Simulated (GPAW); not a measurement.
# InCo3N (Pm-3m) in GPAW: further runs, part 3 of 3

GPAW 26.7.0.

## 5. Band structure, RPBE, collinear spin, ferromagnetic start

The input, run.py:

```python
from ase.dft.bandgap import bandgap
from ase.io import read, write
from ase.units import GPa
from gpaw import GPAW, PW

atoms = read('POSCAR')
atoms.set_initial_magnetic_moments([0.0, 2.0, 2.0, 2.0, 0.0])

calc = GPAW(mode=PW(800),
            xc='RPBE',
            kpts={'size': (5, 5, 5), 'gamma': True},
            occupations={'name': 'fermi-dirac', 'width': 0.05},
            nbands=42,
            convergence={'density': 1e-05, 'energy': 1e-05},
            maxiter=150,
            txt='gpaw.txt')
atoms.calc = calc
energy = atoms.get_potential_energy()
forces = atoms.get_forces()
stress = atoms.get_stress()
calc.write('gs.gpw')
write('result.traj', atoms)
print(f'Energy: {energy:.6f} eV')
print('Forces (eV/A):')
print(forces.round(4))
print('Stress (GPa):', (stress / GPa).round(3))
print('Moments:', calc.get_magnetic_moments().round(3))
print('Fermi level:', round(calc.get_fermi_level(), 4), 'eV')
print(f'Gap: {bandgap(calc)[0]:.4f} eV, direct: {bandgap(calc, direct=True)[0]:.4f} eV')

path = atoms.cell.bandpath('GXMGRX,MR', npoints=60, eps=1e-4)
bs_calc = calc.fixed_density(kpts=path, symmetry='off', nbands=59,
                             convergence={'bands': 'CBM+6.0', 'eigenstates': 1e-6}, txt='bands.txt')
bs = bs_calc.band_structure()
bs.write('bs.json')
print(f'Gap on the path: {bandgap(bs_calc)[0]:.4f} eV')
```

The input, POSCAR:

```
InCo3N
1.0
    3.8271013967      0.0000000000      0.0000000000
    0.0000000000      3.8271013967      0.0000000000
    0.0000000000      0.0000000000      3.8271013967
In Co N
1 3 1
Direct
    0.0000000000      0.0000000000      0.0000000000
    0.0000000000      0.5000000000      0.5000000000
    0.5000000000      0.0000000000      0.5000000000
    0.5000000000      0.5000000000      0.0000000000
    0.5000000000      0.5000000000      0.5000000000
```

Potentials or basis: the program's PAW data sets (release 1.2.1) made for this functional, pw.

Started as:

```
$ OMP_NUM_THREADS=1 python run.py
```

gpaw.txt:

```text
__  _  _
 | _ |_)|_||  |
 |__||  | ||/\| - 26.7.0

Input parameters:
  mode=PW(ecut=800.0),
  convergence={'density': 1e-05, 'energy': 1e-05},
  kpts=MonkhorstPack(size=(5, 5, 5), gamma=True),
  maxiter=150,
  nbands=42,
  occupations=Occupations(name='fermi-dirac', width=0.05),
  xc=XC(name='RPBE')

Diagonalizing LCAO Hamiltonian
Converting LCAO to pw mode
   .--------.
  /|        |
 * |        |
 | |        |
 |Co  N     |
 | .-Co-----.
 |/   Co   /
 In-------*

Atoms  # Å, Bohr magnetons
|   | symbol |        x |        y |        z |    initial magnetic moments |
|---|--------|----------|----------|----------|-----------------------------|
| 0 |     In | 0.000000 | 0.000000 | 0.000000 | ( 0.0000,  0.0000,  0.0000) |
| 1 |     Co | 0.000000 | 1.913551 | 1.913551 | ( 0.0000,  0.0000,  2.0000) |
| 2 |     Co | 1.913551 | 0.000000 | 1.913551 | ( 0.0000,  0.0000,  2.0000) |
| 3 |     Co | 1.913551 | 1.913551 | 0.000000 | ( 0.0000,  0.0000,  2.0000) |
| 4 |      N | 1.913551 | 1.913551 | 1.913551 | ( 0.0000,  0.0000,  0.0000) |

Unit cell  # Å
| periodic |        x |        y |        z |  lengths |    angles |
|----------|----------|----------|----------|----------|-----------|
|      yes | 3.827101 | 0.000000 | 0.000000 | 3.827101 | 90.000000 |
|      yes | 0.000000 | 3.827101 | 0.000000 | 3.827101 | 90.000000 |
|      yes | 0.000000 | 0.000000 | 3.827101 | 3.827101 | 90.000000 |

Number of symmetries: 48
Symmetry operations  # r_c * U_cc + t_c -> r_c
|    | kind |            matrix            |
|----|------|------------------------------|
|  0 |  E   |  1, 0, 0,  0, 1, 0,  0, 0, 1 |
|  1 |  σ   |  1, 0, 0,  0, 1, 0,  0, 0,-1 |
|  2 |  σ   |  1, 0, 0,  0, 0, 1,  0, 1, 0 |
|  3 |  C4  |  1, 0, 0,  0, 0, 1,  0,-1, 0 |
|  4 |  C4  |  1, 0, 0,  0, 0,-1,  0, 1, 0 |
|  5 |  σ   |  1, 0, 0,  0, 0,-1,  0,-1, 0 |
|  6 |  σ   |  1, 0, 0,  0,-1, 0,  0, 0, 1 |
|  7 |  C2  |  1, 0, 0,  0,-1, 0,  0, 0,-1 |
|  8 |  σ   |  0, 1, 0,  1, 0, 0,  0, 0, 1 |
|  9 |  C2  |  0, 1, 0,  1, 0, 0,  0, 0,-1 |
| 10 |  C3  |  0, 1, 0,  0, 0, 1,  1, 0, 0 |
| 11 |  S6  |  0, 1, 0,  0, 0, 1, -1, 0, 0 |
| 12 |  S6  |  0, 1, 0,  0, 0,-1,  1, 0, 0 |
| 13 |  C3  |  0, 1, 0,  0, 0,-1, -1, 0, 0 |
| 14 |  C4  |  0, 1, 0, -1, 0, 0,  0, 0, 1 |
[... 180 lines left out ...]
  name: RPBE with 2 nearest neighbor stencil

convergence criteria:
- Maximum integral of absolute [dens]ity change: 1e-05 electrons / valence electron
- Maximum [total energy] change in last 3 cyles: 1e-05 eV / valence electron
- Maximum integral of absolute [eigenst]ate change: 4e-08 eV^2 / valence electron
maximum number of iterations: 150

SCF iterations
|iter     | |      energy | eigst |  dens |  magmom |
|---------|-|-------------|-------|-------|---------|
|iter:   1| |  -34.279616 | +0.50 |       |  +6.0118|
|iter:   2| |  -34.036697 | -1.55 | -0.90 |  +5.8833|
|iter:   3| |  -33.624969 | -1.69 | -0.96 |  +4.8502|
|iter:   4| |  -33.531379 | -2.24 | -1.15 |  +4.2158|
|iter:   5| |  -33.620465 | -2.66 | -1.41 |  +3.3164|
|iter:   6| |  -33.632479 | -3.66 | -1.96 |  +3.0565|
|iter:   7| |  -33.634641 | -4.11 | -2.30 |  +2.9286|
|iter:   8| |  -33.634780 | -4.93 | -2.69 |  +2.9203|
|iter:   9| |  -33.634663c| -5.51 | -3.16 |  +2.9146|
|iter:  10| |  -33.634639c| -6.46 | -3.57 |  +2.9074|
|iter:  11| |  -33.634564c| -6.36 | -3.84 |  +2.9001|
|iter:  12| |  -33.634557c| -7.79c| -4.50 |  +2.8994|
|iter:  13| |  -33.634561c| -7.84c| -4.82 |  +2.8997|
|iter:  14| |  -33.634561c| -8.55c| -5.53c|  +2.8998|

Converged in 14 steps
Energy contributions relative to reference atoms: (reference = -275192.148062)

Energy contributions:
  Kinetic:          72.495954
  Coulomb:         -60.704981
  Zero:             -0.004427
  External:          0.000000
  Xc:              -45.407983
  Entropy:          -0.026249
  Spinorbit:         0.000000
  ----------------------------
  Free energy:     -33.647686
  Extrapolated:    -33.634561

dipole moment: (-23.044463, -23.044463, -23.044463)  # |e|*Ang

Total magnetic moment: (0.000000, 0.000000, 2.899766)

Local magnetic moments
|        x |        y |         z |
|----------|----------|-----------|
| 0.000000 | 0.000000 | -0.027941 |  # In   0
| 0.000000 | 0.000000 |  0.971479 |  # Co   1
| 0.000000 | 0.000000 |  0.971479 |  # Co   2
| 0.000000 | 0.000000 |  0.971479 |  # Co   3
| 0.000000 | 0.000000 |  0.062167 |  # N    4

Fermi level: 11.460
Eigenvalues  # (at kpt = [0.000, 0.000, 0.000])
| band index |      eig [eV] | occ [0-1] |      eig [eV] | occ [0-1] |
|------------|---------------|-----------|---------------|-----------|
|          0 |        -6.218 |     1.000 |        -6.033 |     1.000 |
|        ... |               |           |               |           |
|         14 |         8.263 |     1.000 |         9.002 |     1.000 |
|         15 |         9.835 |     1.000 |        10.477 |     1.000 |
|         16 |         9.835 |     1.000 |        10.477 |     1.000 |
|         17 |        10.135 |     1.000 |        10.772 |     1.000 |
|         18 |        10.135 |     1.000 |        10.772 |     1.000 |
|         19 |        10.135 |     1.000 |        10.772 |     1.000 |
[... 8 lines left out ...]
|         28 |        17.071 |     0.000 |        17.523 |     0.000 |
|         29 |        17.071 |     0.000 |        17.523 |     0.000 |
|        ... |               |           |               |           |
|         41 |        28.337 |     0.000 |        28.538 |     0.000 |

No gap
No difference between direct/indirect transitions

Forces  # eV/Ang
|        x |        y |        z |
|----------|----------|----------|
| -0.00000 | -0.00000 | -0.00000 |  # In   0
|  0.00000 |  0.00000 | -0.00000 |  # Co   1
|  0.00000 |  0.00000 | -0.00000 |  # Co   2
|  0.00000 |  0.00000 |  0.00000 |  # Co   3
|  0.00000 |  0.00000 |  0.00000 |  # N    4

Stress tensor  # eV/Ang^3
|         x |         y |         z |
|-----------|-----------|-----------|
| -0.059893 |  0.000000 |  0.000000 |
|  0.000000 | -0.059893 |  0.000000 |
|  0.000000 |  0.000000 | -0.059893 |

# Writing to gs.gpw (mode='')
```

stdout:

```text
Energy: -33.634561 eV
Forces (eV/A):
[[-0. -0. -0.]
 [ 0.  0. -0.]
 [ 0.  0. -0.]
 [ 0.  0.  0.]
 [ 0.  0.  0.]]
Stress (GPa): [-9.596 -9.596 -9.596  0.     0.     0.   ]
Moments: [-0.028  0.971  0.971  0.971  0.062]
Fermi level: 11.4601 eV
Gap: 0.0000 eV, direct: 0.0000 eV
Gap on the path: 0.0000 eV
```

bands.txt:

```text
Diagonalizing LCAO Hamiltonian
Converting LCAO to pw mode
convergence criteria:
- Maximum integral of absolute [eigenst]ate change: 1e-06 eV^2 / valence electron
maximum number of iterations: 150

SCF iterations
|iter     | |      energy | eigst |  dens |  magmom |
[... 68 lines left out ...]
         [0.5       , 0.5       , 0.        ],
         [0.5       , 0.5       , 0.0625    ],
         [0.5       , 0.5       , 0.125     ],
         [0.5       , 0.5       , 0.1875    ],
         [0.5       , 0.5       , 0.25      ],
         [0.5       , 0.5       , 0.3125    ],
         [0.5       , 0.5       , 0.375     ],
         [0.5       , 0.5       , 0.4375    ],
         [0.5       , 0.5       , 0.5       ]])),
  maxiter=150,
  nbands=59,
  occupations=Occupations(name='fermi-dirac', width=0.05),
  symmetry=Symmetry(point_group=False, time_reversal=False),
  xc=XC(name='RPBE')
```

It took 3.7 min on 1 thread of Arm Neoverse V2, shared host; peak memory 0.65 GiB.

Results:

* Free energy: -33.6477 eV
* Pressure: 9.6 GPa
* Band gap along the path: none (metal or under the smearing width)
* Net moment: 2.90 μB per cell
* Site moments: In -0.03; Co +0.97; N +0.06 μB

Levels at the corners of the path, in eV from the Fermi level:
Spin up:
```csv
point,band 22,band 23,band 24,band 25,band 26,band 27
Γ,-1.05,-1.05,-0.68,1.26,2.44,2.44
X,-1.05,-0.95,-0.95,1.44,1.80,4.24
M,-0.60,-0.51,-0.51,-0.28,3.45,3.54
Γ,-1.05,-1.05,-0.68,1.26,2.44,2.44
R,-0.95,-0.95,-0.95,0.80,0.80,0.80
X,-1.05,-0.95,-0.95,1.44,1.80,4.24
M,-0.60,-0.51,-0.51,-0.28,3.45,3.54
R,-0.95,-0.95,-0.95,0.80,0.80,0.80
```
Spin down:
| point | band 19 | band 20 | band 21 | band 22 | band 23 | band 24 |
| --- | --- | --- | --- | --- | --- | --- |
| Γ | -0.69 | -0.69 | 0.41 | 0.41 | 0.41 | 0.55 |
| X | -0.77 | -0.77 | -0.17 | 0.25 | 0.25 | 0.41 |
| M | -0.59 | -0.49 | -0.48 | -0.10 | 0.75 | 0.75 |
| Γ | -0.69 | -0.69 | 0.41 | 0.41 | 0.41 | 0.55 |
| R | -1.36 | -0.44 | -0.44 | 0.38 | 0.38 | 0.38 |
| X | -0.77 | -0.77 | -0.17 | 0.25 | 0.25 | 0.41 |
| M | -0.59 | -0.49 | -0.48 | -0.10 | 0.75 | 0.75 |
| R | -1.36 | -0.44 | -0.44 | 0.38 | 0.38 | 0.38 |

Caveat: spin-orbit coupling is left out, which moves the levels of the heavy elements.

## 6. Summary

| level | potentials or basis | pressure (GPa) | moment (μB) |
| --- | --- | --- | --- |
| LDA | the program's PAW data sets (release 1.2.1) made for this functional, pw | -12.9 | 2.30 |
| PBE | GPAW PAW data sets (gpaw-data 1.2.1), pw | 4.0 | 2.78 |
| PBEsol | PAW data sets generated in the run's folder for this functional, pw | -5.2 | 2.61 |
| RPBE | the program's PAW data sets (release 1.2.1) made for this functional, pw | 9.6 | 2.90 |

Alike in all rows: task band structure; spin collinear, ferromagnetic start; cell as given; k mesh 5 × 5 × 5; cutoff (eV) 800; smearing fermi-dirac 0.05 eV.

Caveats: spin-orbit coupling is left out, which moves the levels of the heavy elements.

Absolute energies hang on the potentials; compare differences alone.
